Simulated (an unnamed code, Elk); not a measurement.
# Band structure of Mg

```xyz
1
Lattice="0.0000 2.2443 2.2443 2.2443 0.0000 2.2443 2.2443 2.2443 0.0000" Properties=species:S:1:pos:R:3 pbc="T T T"
Mg    0.0000    0.0000    0.0000
```

Structure from Materials Project entry mp-1056702 (possibly hypothetical), not relaxed further.

Method: Elk 11.2.3 with local patches, DFT, PBE, all-electron APW+lo, Dirac cores, scalar-relativistic bands.

Numerical set-up: a Γ-centred 11×11×11 k mesh, Fermi–Dirac smearing of 0.0816 eV, R·Kmax = 8 on the mean sphere radius, lmax = 10, no spin polarisation; local orbitals for empty d or f shells were added to the species files; the unnamed code's LAPW agrees with Elk's plain run of this crystal in finding no gap (where the two part, Elk's levels and gaps are left out).

Points in fractions of the reciprocal vectors of this cell: Γ (0, 0, 0), X (0.5, 0, 0.5), U (0.625, 0.25, 0.625), K (0.375, 0.375, 0.75), L (0.5, 0.5, 0.5), W (0.5, 0.25, 0.75). The path joins them by straight lines in the order Γ–X–U–K–Γ–L–W–X; legs that retrace an earlier one aren't tabulated. Energies are in eV from the Fermi level.

Task: Metal or insulator at this level of theory?

Result: No gap opens: metallic or semimetallic.

Task: Tabulate bands 3 to 8, counted from the lowest band of the run, along the path.

Result: 
```
k (1/Å)  point  band 3  band 4  band 5  band 6  band 7  band 8
   0.00      Γ  -42.67  -42.67   -6.96   12.48   12.48   12.48
   0.13         -42.67  -42.67   -6.89   11.88   11.96   11.96
   0.27         -42.68  -42.68   -6.69   10.86   11.07   11.07
   0.40         -42.68  -42.68   -6.35    9.85   10.21   10.21
   0.53         -42.68  -42.68   -5.88    8.94    9.43    9.43
   0.67         -42.68  -42.68   -5.27    8.15    8.75    8.75
   0.80         -42.68  -42.68   -4.54    7.44    7.49    8.19
   0.93         -42.68  -42.68   -3.69    5.69    6.96    7.74
   1.07         -42.69  -42.69   -2.71    4.05    6.56    7.40
   1.20         -42.69  -42.69   -1.63    2.52    6.29    7.18
   1.33         -42.69  -42.69   -0.51    1.18    6.16    7.06
   1.40      X  -42.69  -42.69   -0.20    0.83    6.14    7.05
   1.46         -42.69  -42.69   -0.18    0.84    5.84    7.06
   1.59         -42.69  -42.69   -0.08    0.95    4.59    7.16
   1.71         -42.69  -42.69    0.13    1.14    3.26    7.36
   1.83         -42.69  -42.68    0.44    1.24    2.16    7.65
   1.89      U  -42.69  -42.68    0.64    0.92    2.04    7.83
   1.96         -42.69  -42.68    0.62    0.84    2.12    7.51
   2.09         -42.69  -42.68    0.39    0.77    2.63    6.34
   2.22         -42.69  -42.68    0.25    0.69    3.35    5.27
   2.36         -42.69  -42.68    0.22    0.66    3.65    4.91
   2.49         -42.69  -42.68    0.31    0.72    2.98    5.78
   2.62         -42.69  -42.68    0.50    0.81    2.33    6.94
   2.75      K  -42.69  -42.68    0.64    0.92    2.04    7.83
   2.89         -42.70  -42.68   -0.28    1.16    2.45    8.32
   3.02         -42.69  -42.68   -1.49    1.81    3.12    8.93
   3.16         -42.69  -42.68   -2.61    2.58    3.93    9.65
   3.29         -42.69  -42.68   -3.61    3.48    4.86   10.50
   3.43         -42.68  -42.68   -4.48    4.51    5.90   11.47
   3.56         -42.68  -42.68   -5.23    5.67    7.04   12.55
   3.70         -42.68  -42.68   -5.85    6.96    8.25   13.56
   3.83         -42.68  -42.67   -6.34    8.37    9.52   13.09
   3.97         -42.68  -42.67   -6.68    9.89   10.78   12.75
   4.10         -42.67  -42.67   -6.89   11.45   11.91   12.54
   4.24      Γ  -42.67  -42.67   -6.96   12.48   12.48   12.48
   4.36         -42.67  -42.67   -6.90   11.39   12.33   12.33
   4.49         -42.67  -42.67   -6.71    9.67   12.02   12.02
   4.62         -42.68  -42.68   -6.40    7.93   11.71   11.71
   4.75         -42.68  -42.68   -5.97    6.23   11.46   11.46
   4.87         -42.68  -42.68   -5.42    4.62   11.29   11.29
   5.00         -42.68  -42.68   -4.74    3.09   11.20   11.20
   5.13         -42.68  -42.68   -3.96    1.66   11.20   11.20
   5.26         -42.68  -42.68   -3.06    0.34   11.27   11.27
   5.39         -42.68  -42.68   -2.07   -0.86   11.36   11.36
   5.45      L  -42.68  -42.68   -1.70   -1.26   11.37   11.37
   5.52         -42.68  -42.68   -1.68   -1.25   10.97   11.15
   5.65         -42.68  -42.68   -1.56   -1.12    9.44   10.03
   5.78         -42.68  -42.68   -1.32   -0.86    7.89    8.70
   5.91         -42.69  -42.68   -0.96   -0.48    6.42    7.37
   6.04         -42.69  -42.68   -0.47    0.01    5.07    6.11
   6.17         -42.69  -42.68    0.13    0.59    3.85    4.98
   6.31         -42.70  -42.69    0.85    1.17    2.76    4.06
   6.44      W  -42.70  -42.69    1.48    1.48    2.00    3.64
   6.57         -42.69  -42.69    0.92    1.82    2.15    3.92
   6.69         -42.69  -42.69    0.48    1.48    2.92    4.58
   6.82         -42.69  -42.69    0.15    1.18    3.81    5.39
   6.95         -42.69  -42.69   -0.07    0.96    4.81    6.25
   7.08         -42.69  -42.69   -0.18    0.84    5.84    6.93
   7.14      X  -42.69  -42.69   -0.20    0.83    6.14    7.05
```

Wall-clock times: unnamed code, 4.2 s, on one thread of Arm Neoverse V2. The hosts were shared, and the unnamed code was a development build.
